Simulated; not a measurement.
**NiTe: energies, forces and stress near the listed structure**

Aim: see how energy, forces, stress and gap of NiTe answer to further strains and shifts, swapped elements, distortions that keep the symmetry, other functionals. Nothing is relaxed unless a step says so.

Computed with an electronic-structure code (DFT r2SCAN, scalar-relativistic, plane waves, PAW, unless a step's input says otherwise).

2 further runs of the same task are left out: 1 for a known fault of the program, 1 set aside as unsound or not needed.

## Step 1: The structure to begin with

Symmetry: P6_3/mmc, No. 194, hexagonal system. Conventional cell: a = 3.957 Å, b = 3.957 Å, c = 5.354 Å, α = 90.00°, β = 90.00°, γ = 120.00°. Around Ni (site symmetry -3m) lie 6 Te at 2.65 Å and 2 Ni at 2.68 Å. Te (site symmetry -6m2) has 6 Ni at 2.65 Å as nearest neighbours.

Coordinates:

```cif
data_structure
_symmetry_space_group_name_H-M 'P6_3/mmc'
_symmetry_Int_Tables_number 194
_cell_length_a 3.9570
_cell_length_b 3.9570
_cell_length_c 5.3540
_cell_angle_alpha 90.000
_cell_angle_beta 90.000
_cell_angle_gamma 120.000
_cell_volume 72.60
loop_
_atom_site_label
_atom_site_type_symbol
_atom_site_symmetry_multiplicity
_atom_site_Wyckoff_symbol
_atom_site_fract_x
_atom_site_fract_y
_atom_site_fract_z
_atom_site_occupancy
Ni1 Ni 2 a 0.00000 0.00000 0.00000 1
Te1 Te 2 c 0.33333 0.66667 0.25000 1
```

The structure comes from the Crystallography Open Database.

## Step 2: Another functional, on a distorted cell: PBE

What differs from the listed cell: strain xx, yy, zz, yz, xz, xy = -2.2, -2.2, +0.8, +0.0, +0.0, +0.0 %.

The input, input.yaml:

```yaml
crystal:
  lattice:
    - [3.8704989115, 0.0, 0.0]
    - [-1.9352494557, 3.3519503826, 0.0]
    - [0.0, 0.0, 5.39758156]
  atoms:
    - { symbol: Ni, position: [0.0, 0.0, 0.0] }
    - { symbol: Ni, position: [0.0, 0.0, 0.5] }
    - { symbol: Te, position: [0.3333333333, 0.6666666667, 0.25] }
    - { symbol: Te, position: [0.6666666667, 0.3333333333, 0.75] }
basis:
  ecutwfc: 420
kpoints:
  mp_grid: { grid: [12, 12, 8] }
hamiltonian:
  xc: pbe
scf:
  occupations: { method: gaussian, width: 0.1 }
output:
  forces: true
  stress: true
  eigenvalues: true
  populations: true
```

Launch:

```console
$ dft run input.yaml --threads 1 --pin off --max-ram 2560MiB --backend cpu --events-out ev --progress --plain --runs-dir out
```

Standard output:

```text
Warning: RAYON_NUM_THREADS=1 ignored (pool sized by the plan → 1); use --threads N
Engine: dft, x86_64-unknown-linux-gnu
Pseudopotentials: kind: paw
Pseudopotential: Ni, paw, valence charge 18, recommended cutoff 420 eV (normal), Ni.paw
Pseudopotential: Te, paw, valence charge 16, recommended cutoff 420 eV (normal), Te.paw
Functional definition: PBE
  parameter kappa = 0.804
  parameter beta = 0.06672455060314922
  exchange = pbe_x(kappa = kappa, mu = beta*pi^2/3)
  correlation = pbe_c(beta = beta)
Crystal: 4 atoms, lattice volume = 70.027 Å³
Basis set: ecut = 420 eV, 1351 PW (Γ), exchange–correlation on 54×54×80 points (8 copies of the dense FFT grid, shifted against one another)
Bands: 41, of which v1, the nominal top of the filled ones, is band 34 counted from 1 (33 counted from 0)
Symmetry: 24 space group operations
Space group: P63/mmc (ITA 194), of the structure as read, at distance tolerance 4.1e-5 Å
k-points: 95 of 1152
Non-local potential: Ni, projectors of the file, l = 0: 3, l = 1: 2, l = 2: 3, l = 3: 1
Non-local potential: Te, projectors of the file, l = 0: 2, l = 1: 2, l = 2: 2, l = 3: 2
PAW form: soft (Blöchl's): semilocal exchange-correlation on the pseudo side does not see the compensation charge
PAW one-centre angular grid: Ni, 590 points (default); XC on 64 Gauss nodes
PAW one-centre angular grid: Te, 590 points (default); XC on 64 Gauss nodes
Initial density: superposition of atomic densities (neutral atoms: chi_scale 0, normalization atom), corrected by the library's trained network
Initial wavefunctions: pseudopotential atomic-orbital guess
Functional: x = pbe(κ = 0.804, μ = 0.2195149727645171), c = pbe(β = 0.06672455060314922)
SCF iter   1: F=—  HF=-25639.909186 eV  |F-HF|=—  |Δ(HF+E_count)|=         —  Δρ=3.38e-3  dr2=2.31e-3  ethr=1.77e-3  ⟨swp⟩=6.3  Hψ=15076  notcnv=0  defer=13
preconditioner: auto → Kerker (q_TF=auto, 2.715 Å⁻¹)  [metal: Δε(μ)=0.020 eV  Ē_g=8.291 eV  σ=0.100 eV  W_gap=0.11  n_scr=22 (ndim 8)  ℏωp=25.1 eV  f_vac=0.007  D(μ)=2.89/eV (n_scr^D=22)]
SCF iter   2: F=—  HF=-25639.908756 eV  |F-HF|=—  |Δ(HF+E_count)|=   4.30e-4  Δρ=1.86e-3  dr2=8.67e-4  ethr=3.40e-6  ⟨swp⟩=2.0  Hψ=7711  notcnv=0  defer=24
SCF iter   3: F=—  HF=-25639.908775 eV  |F-HF|=—  |Δ(HF+E_count)|=   1.91e-5  Δρ=3.65e-4  dr2=5.76e-5  ethr=1.27e-6  ⟨swp⟩=2.0  Hψ=5149  notcnv=0  defer=24
SCF iter   4: F=—  HF=-25639.908769 eV  |F-HF|=—  |Δ(HF+E_count)|=   6.02e-6  Δρ=1.18e-4  dr2=9.60e-6  ethr=8.47e-8  ⟨swp⟩=2.2  Hψ=5333  notcnv=0  defer=24
SCF iter   5: F=—  HF=-25639.908769 eV  |F-HF|=—  |Δ(HF+E_count)|=   2.08e-8  Δρ=4.86e-5  dr2=2.15e-6  ethr=1.41e-8  ⟨swp⟩=2.4  Hψ=5813  notcnv=0  defer=24
SCF iter   6: F=—  HF=-25639.908768 eV  |F-HF|=—  |Δ(HF+E_count)|=   1.07e-7  Δρ=1.49e-5  dr2=2.35e-7  ethr=3.15e-9  ⟨swp⟩=2.5  Hψ=5604  notcnv=0  defer=24
SCF iter   7: F=-25639.908768 eV  HF=-25639.908768 eV  |F-HF|=1.21e-8  |Δ(HF+E_count)|=   2.73e-8  Δρ=6.78e-6  dr2=3.66e-8  ethr=1.47e-10  ⟨swp⟩=7.9  Hψ=16586  notcnv=0
SCF 1 converged in 7 iterations: F = -25639.908768 eV  dr2 = 3.66e-8
SCF converged after 7 iterations
Free energy (F): -25639.908768 eV
Harris-Foulkes:  -25639.908768 eV  (|F-HF|=1.21e-8)
Internal energy: -25639.894309 eV  (E = F + TS)
E sigma→0 (E₀):  -25639.901539 eV
Entropy (-TS):   -0.014460 eV (-3.615 meV/atom)
Fermi energy:    15.796839 eV
--- Per-component energies (eV) ---
  E_band       = -990.152163
  E_kinetic    = 937.092604
  E_local      = -10099.622681  (includes V_loc(G=0)·N_el)
  E_nonlocal   = 665.211218
  E_hartree    = 4886.420902
  E_xc         = -420.355180
  E_vxc        = -430.144499  (∫ρ·V_xc dr)
  E_paw        = -12598.106031  (= ΣΔE_a)
  E_vpaw       = -1835.530868  (= ΣTr[D̂ρ^β])
  E_aug_tail   = 0.000738  (compensation charges beyond the density's cutoff)
  E_ewald      = -9010.535878
  E_smearing   = -0.014460  (= −TS)
  E_closure    = 0.000000  (closes the sum)
  Σ components = -25639.908768   (vs F -25639.908768, Δ=0.00e0)
--- Forces (eV/Å), atoms counted from 1 ---
  atom   1  Ni    -0.00000000     0.00000000    -0.00000000
  atom   2  Ni     0.00000000     0.00000000     0.00000000
  atom   3  Te    -0.00000000     0.00000000    -0.00000000
  atom   4  Te     0.00000000    -0.00000000     0.00000000
  max |Σ_I F_I| component: 5.78e-19 eV/Å
--- Stress (GPa, compression-positive) ---
        9.707960      -0.000000      -0.000000
       -0.000000       9.707960      -0.000000
       -0.000000      -0.000000       3.525207
  P = ⅓ Tr σ = 7.6470 GPa (76.470 kbar)
--- Band table (eV; the first three rows and the last of 95) ---
  k-point 0: bands = ["-87.4696", "-87.4658", "-47.9122", "-47.9122", "-47.9078", "-47.9078", "-47.8955", "-47.8466", "-21.9548", "-21.9548", "-21.9474", "-21.9460", "-21.9342", "-21.9342", "-21.9324", "-21.9324", "-21.9318", "-21.9318", "1.1407", "4.3517", "8.3797", "11.3295", "11.3295", "12.6921", "13.2357", "13.2357", "13.5436", "13.5436", "14.2841", "14.2841", "14.8896", "14.8896", "15.3582", "17.0429", "17.3263", "17.3263", "18.1973", "19.9222", "21.0875", "21.0875", "23.2193"]
  k-point 1: bands = ["-87.4694", "-87.4660", "-47.9120", "-47.9120", "-47.9080", "-47.9080", "-47.8936", "-47.8485", "-21.9543", "-21.9543", "-21.9474", "-21.9461", "-21.9364", "-21.9364", "-21.9316", "-21.9316", "-21.9310", "-21.9310", "1.2139", "4.0922", "8.7477", "11.3818", "11.3818", "12.7227", "13.2652", "13.2652", "13.3654", "13.3654", "14.1544", "14.1544", "15.1800", "15.1800", "15.2466", "16.5862", "17.2943", "17.2943", "18.3504", "20.1564", "21.0199", "21.0199", "22.7811"]
  k-point 2: bands = ["-87.4690", "-87.4664", "-47.9116", "-47.9116", "-47.9084", "-47.9084", "-47.8883", "-47.8538", "-21.9527", "-21.9527", "-21.9472", "-21.9462", "-21.9397", "-21.9397", "-21.9310", "-21.9310", "-21.9298", "-21.9298", "1.4318", "3.5115", "9.6434", "11.5366", "11.5366", "12.7710", "12.9664", "12.9664", "13.3504", "13.3504", "13.9883", "13.9883", "14.9715", "15.6240", "15.6926", "15.6926", "17.1885", "17.1885", "18.7660", "20.4974", "20.9002", "20.9002", "22.0524"]
  k-point 94: bands = ["-87.4677", "-87.4677", "-47.9104", "-47.9104", "-47.9104", "-47.9104", "-47.8710", "-47.8710", "-21.9532", "-21.9532", "-21.9462", "-21.9462", "-21.9355", "-21.9355", "-21.9282", "-21.9282", "-21.9280", "-21.9280", "3.8416", "3.8416", "9.3369", "9.3369", "9.7144", "9.7144", "12.4214", "12.4214", "13.7175", "13.7175", "13.7412", "13.7412", "14.2244", "14.2244", "14.3415", "14.3415", "17.8558", "17.8558", "21.1275", "21.1275", "21.6952", "21.6952", "23.4725"]
--- Löwdin populations: 4 sites ---
  site symbol       q [e]
     0     Ni     17.6467
     1     Ni     17.6467
     2     Te     16.0722
     3     Te     16.0722
  spilling = 0.008268 (of n_electrons = 68.000000)
```

Run time: 17 s. Hardware: 1 thread of an x86-64 CPU, shared host; peak memory 0.59 GiB.

Per atom:

```
atom  Löwdin electrons
 Ni1             17.65
 Ni2             17.65
 Te3             16.07
 Te4             16.07
```

The Löwdin counts miss 0.56 of the 68 electrons, which the atomic orbitals do not span, so they are no charges.

## Step 3: A distortion that keeps the symmetry

Against the listed cell: strain xx, yy, zz, yz, xz, xy = -3.4, -3.4, +2.6, +0.0, +0.0, +0.0 %.

The input, input.yaml:

```yaml
crystal:
  lattice:
    - [3.8230149246, 0.0, 0.0]
    - [-1.9115074623, 3.3108280437, 0.0]
    - [0.0, 0.0, 5.49395356]
  atoms:
    - { symbol: Ni, position: [0.0, 0.0, 0.0] }
    - { symbol: Ni, position: [0.0, 0.0, 0.5] }
    - { symbol: Te, position: [0.3333333333, 0.6666666667, 0.25] }
    - { symbol: Te, position: [0.6666666667, 0.3333333333, 0.75] }
basis:
  ecutwfc: 500
kpoints:
  mp_grid: { grid: [12, 12, 8] }
hamiltonian:
  xc: r2scan
scf:
  occupations: { method: gaussian, width: 0.1 }
output:
  forces: true
  stress: true
  eigenvalues: true
  write_density: true
  write_potential: true
  elf: true
  volumetric_format: npy
```

Launch:

```console
$ dft run input.yaml --threads 1 --pin off --max-ram 2560MiB --backend cpu --events-out ev --progress --plain --runs-dir out
```

Standard output:

```text
Warning: RAYON_NUM_THREADS=1 ignored (pool sized by the plan → 1); use --threads N
[... 2 set-up lines as earlier in the session ...]
Pseudopotential: Ni, paw, valence charge 18, recommended cutoff 500 eV (meta_gga), Ni.paw
Pseudopotential: Te, paw, valence charge 16, recommended cutoff 500 eV (meta_gga), Te.paw
Functional definition: r2SCAN
  parameter k0 = 0.174
  parameter k1 = 0.065
  parameter a1 = 4.9479
  exchange = r2scan_x(k0 = k0, k1 = k1, a1 = a1)
  correlation = r2scan_c
Crystal: 4 atoms, lattice volume = 69.539 Å³
Basis set: ecut = 500 eV, 1743 PW (Γ), exchange–correlation on 120×120×180 points (64 copies of the dense FFT grid, shifted against one another)
Bands: 41, of which v1, the nominal top of the filled ones, is band 34 counted from 1 (33 counted from 0)
[... 2 set-up lines as earlier in the session ...]
k-points: 95 of 1152
[... 3 set-up lines as earlier in the session ...]
PAW frozen core: Ni, regenerated for the run's functional (the file was generated under x = pbe(κ = 0.804, μ = 0.2195149727645171), c = pbe(β = 0.06672455060314922))
PAW frozen core: Te, regenerated for the run's functional (the file was generated under x = pbe(κ = 0.804, μ = 0.2195149727645171), c = pbe(β = 0.06672455060314922))
PAW one-centre angular grid: Ni, 590 points (default); XC on 160 Gauss nodes
PAW one-centre angular grid: Te, 590 points (default); XC on 160 Gauss nodes
[... 2 set-up lines as earlier in the session ...]
Functional: x = r2scan, c = r2scan; τ floored in thin density (d = 2e-4 eV/Å³)
SCF iter   1: F=—  HF=-25680.506164 eV  |F-HF|=—  |Δ(HF+E_count)|=         —  Δρ=2.48e-2  dr2=3.25e-1  dr2_τ=1.03e-1  ethr=1.77e-3  ⟨swp⟩=6.3  Hψ=15042  notcnv=0  defer=23
preconditioner: auto → Kerker (q_TF=auto, 2.718 Å⁻¹)  [metal: Δε(μ)=0.007 eV  Ē_g=8.866 eV  σ=0.100 eV  W_gap=0.04  n_scr=22 (ndim 8)  ℏωp=25.2 eV  f_vac=0.006  D(μ)=2.81/eV (n_scr^D=22)]
SCF iter   2: F=—  HF=-25680.690044 eV  |F-HF|=—  |Δ(HF+E_count)|=   1.84e-1  Δρ=1.89e-2  dr2=1.47e-1  dr2_τ=1.88e-3  ethr=4.78e-4  ⟨swp⟩=2.5  Hψ=6885  notcnv=0  defer=189
SCF iter   3: F=—  HF=-25680.666907 eV  |F-HF|=—  |Δ(HF+E_count)|=   2.31e-2  Δρ=7.29e-3  dr2=2.64e-2  dr2_τ=1.39e-4  ethr=2.16e-4  ⟨swp⟩=2.0  Hψ=5273  notcnv=0  defer=189
SCF iter   4: F=—  HF=-25680.665184 eV  |F-HF|=—  |Δ(HF+E_count)|=   1.72e-3  Δρ=2.38e-3  dr2=2.45e-3  dr2_τ=7.81e-5  ethr=3.89e-5  ⟨swp⟩=1.8  Hψ=5950  notcnv=0  defer=185
SCF iter   5: F=—  HF=-25680.665412 eV  |F-HF|=—  |Δ(HF+E_count)|=   2.27e-4  Δρ=1.07e-3  dr2=7.14e-4  dr2_τ=6.17e-6  ethr=3.60e-6  ⟨swp⟩=2.0  Hψ=5102  notcnv=0  defer=185
SCF iter   6: F=—  HF=-25680.665478 eV  |F-HF|=—  |Δ(HF+E_count)|=   6.66e-5  Δρ=7.21e-4  dr2=2.45e-4  dr2_τ=7.70e-7  ethr=1.05e-6  ⟨swp⟩=2.0  Hψ=5375  notcnv=0  defer=185
SCF iter   7: F=—  HF=-25680.665477 eV  |F-HF|=—  |Δ(HF+E_count)|=   8.74e-7  Δρ=3.67e-4  dr2=6.19e-5  dr2_τ=3.97e-7  ethr=3.61e-7  ⟨swp⟩=1.0  Hψ=3715  notcnv=0  defer=185
SCF iter   8: F=—  HF=-25680.665471 eV  |F-HF|=—  |Δ(HF+E_count)|=   6.53e-6  Δρ=2.52e-5  dr2=4.11e-7  dr2_τ=5.74e-9  ethr=9.11e-8  ⟨swp⟩=2.3  Hψ=5100  notcnv=0  defer=185
SCF iter   9: F=-25680.665471 eV  HF=-25680.665471 eV  |F-HF|=1.66e-9  |Δ(HF+E_count)|=   2.20e-8  Δρ=4.17e-6  dr2=9.73e-9  dr2_τ=2.82e-10  ethr=1.47e-10  ⟨swp⟩=14.5  Hψ=33811  notcnv=0
SCF 1 converged in 9 iterations: F = -25680.665471 eV  dr2 = 9.73e-9
  Residual-converged pass: ⟨swp⟩=1.0  Hψ=4276  notcnv=0  max |occ|·‖R‖ = 7.1e-9 eV (tolerance 1.0e-8 eV)  dr2=9.73e-9  dr2_τ=2.82e-10  dr2_onsite=8.65e-10  max |Δocc| = 8.9e-11
SCF converged after 9 iterations
Free energy (F): -25680.665471 eV
Harris-Foulkes:  -25680.665471 eV  (|F-HF|=1.66e-9)
Internal energy: -25680.650186 eV  (E = F + TS)
E sigma→0 (E₀):  -25680.657829 eV
Entropy (-TS):   -0.015284 eV (-3.821 meV/atom)
Fermi energy:    15.877310 eV
--- Per-component energies (eV) ---
  E_band       = -1053.548369
  E_kinetic    = 937.081439
  E_local      = -10068.304142  (includes V_loc(G=0)·N_el)
  E_nonlocal   = 677.733988
  E_hartree    = 4881.337179
  E_xc         = -389.465602
  E_vxc        = -459.199285  (∫ρ·V_xc dr)
  E_paw        = -12677.975245  (= ΣΔE_a)
  E_vpaw       = -1934.233593  (= ΣTr[D̂ρ^β])
  E_aug_tail   = 0.000414  (compensation charges beyond the density's cutoff)
  E_vtau       = 30.695080  (kinetic-family band-sum trace: ∫τ·v_τ [+ j·A + Jᵃ·Aᵃ] dr)
  E_ewald      = -9041.027790
  E_core_change = -0.030426  (= ΣΔE_core)
  E_smearing   = -0.015284  (= −TS)
  E_closure    = -0.000000  (closes the sum)
  Σ components = -25680.665471   (vs F -25680.665471, Δ=0.00e0)
--- Forces (eV/Å), atoms counted from 1 ---
  atom   1  Ni     0.00000000    -0.00000000     0.00000000
  atom   2  Ni     0.00000000    -0.00000000     0.00000000
  atom   3  Te     0.00000000    -0.00000000     0.00000000
  atom   4  Te     0.00000000     0.00000000     0.00000000
  max |Σ_I F_I| component: 1.73e-18 eV/Å
--- Stress (GPa, compression-positive) ---
        9.555376       0.000000       0.000000
        0.000000       9.555376       0.000000
        0.000000       0.000000       1.713313
  P = ⅓ Tr σ = 6.9414 GPa (69.414 kbar)
--- Band table (eV; the first three rows and the last of 95) ---
  k-point 0: bands = ["-91.1046", "-91.1017", "-50.0691", "-50.0691", "-50.0674", "-50.0653", "-50.0653", "-50.0262", "-22.8343", "-22.8343", "-22.8219", "-22.8218", "-22.8126", "-22.8126", "-22.8110", "-22.8110", "-22.8104", "-22.8104", "0.5332", "3.7970", "7.9427", "11.2264", "11.2264", "12.6170", "13.1477", "13.1477", "13.4559", "13.4559", "14.1643", "14.1643", "14.9607", "14.9607", "15.1802", "16.9698", "17.5336", "17.5336", "18.8976", "20.7949", "21.5457", "21.5457", "23.7570"]
  k-point 1: bands = ["-91.1045", "-91.1018", "-50.0690", "-50.0690", "-50.0658", "-50.0655", "-50.0655", "-50.0278", "-22.8337", "-22.8337", "-22.8219", "-22.8218", "-22.8149", "-22.8149", "-22.8101", "-22.8101", "-22.8096", "-22.8096", "0.6075", "3.5334", "8.3206", "11.2798", "11.2798", "12.6347", "13.1751", "13.1751", "13.2916", "13.2916", "14.0286", "14.0286", "15.0910", "15.2485", "15.2485", "16.5426", "17.4967", "17.4967", "19.0297", "20.9784", "21.4837", "21.4837", "23.2929"]
  k-point 2: bands = ["-91.1042", "-91.1021", "-50.0686", "-50.0686", "-50.0659", "-50.0659", "-50.0614", "-50.0322", "-22.8320", "-22.8320", "-22.8219", "-22.8218", "-22.8183", "-22.8183", "-22.8096", "-22.8096", "-22.8084", "-22.8084", "0.8288", "2.9430", "9.2427", "11.4382", "11.4382", "12.6368", "12.8986", "12.8986", "13.2545", "13.2545", "13.8554", "13.8554", "14.8646", "15.6032", "15.7773", "15.7773", "17.3764", "17.3764", "19.3995", "21.2322", "21.3737", "21.3737", "22.5432"]
  k-point 94: bands = ["-91.1031", "-91.1031", "-50.0679", "-50.0679", "-50.0677", "-50.0677", "-50.0467", "-50.0467", "-22.8316", "-22.8316", "-22.8256", "-22.8256", "-22.8103", "-22.8103", "-22.8057", "-22.8057", "-22.8052", "-22.8052", "3.4403", "3.4403", "9.1057", "9.1057", "9.4349", "9.4349", "12.2258", "12.2258", "13.6042", "13.6042", "13.6294", "13.6294", "14.2309", "14.2309", "14.2584", "14.2584", "17.8836", "17.8836", "21.3913", "21.3913", "21.8566", "21.8566", "24.0697"]
```

It took 44 s on 1 thread of an x86-64 CPU, shared host; peak memory 0.8 GiB.

Density in a lattice plane of the grid's cell (edges 3.82 and 5.49 Å, at 0.000 of the third edge), which holds Ni.

Ten even steps from ' ' (0.15 e/Å³) to '@' (60.97 e/Å³):
```
++--..                      ..--
..                              
                                
                                
                                
                                
                                
..                              
++--..                      ..--
@@**..                      ..**
++--..                      ..--
..                              
                                
                                
                                
                                
                                
..                              
++--..                      ..--
@@**..                      ..**
```
Columns run along the first of these edges and rows up along the second, over one cell in 16 and 20 even steps from the bottom left corner. Atoms in the plane (fractional): Ni at (0.00, 0.00), Ni at (0.00, 0.50).

ELF in the same plane.

Ten even steps from ' ' (0.16) to '@' (0.72):
```
##++--..  ..::::::::::..  ..--++
--::..    ::==========::    ..::
        ::++**********++::      
      ::==******++******==::    
......--++******++******++--....
      ::==******++******==::    
        ::++**********++::      
--::..    ::==========::    ..::
##++--..  ..::::::::::..  ..--++
@@##==..    ....  ....    ..==##
##++--..  ..::::::::::..  ..--++
--::..    ::==========::    ..::
        ::++**********++::      
      ::==******++******==::    
......--++******++******++--....
      ::==******++******==::    
        ::++**********++::      
--::..    ::==========::    ..::
##++--..  ..::::::::::..  ..--++
@@##==..    ....  ....    ..==##
```
Columns run along the first of these edges and rows up along the second, over one cell in 16 and 20 even steps from the bottom left corner. Atoms in the plane (fractional): Ni at (0.00, 0.00), Ni at (0.00, 0.50).

Both are smooth fields of the valence electrons: close to the nuclei they are not physical.

Outside the cores ELF peaks at 0.60 beside Te, off the lines to its neighbours, 1.2 Å from Te; 0.59 on the Te–Ni line, 1.2 Å from Te.

[end of part 1 of 2]
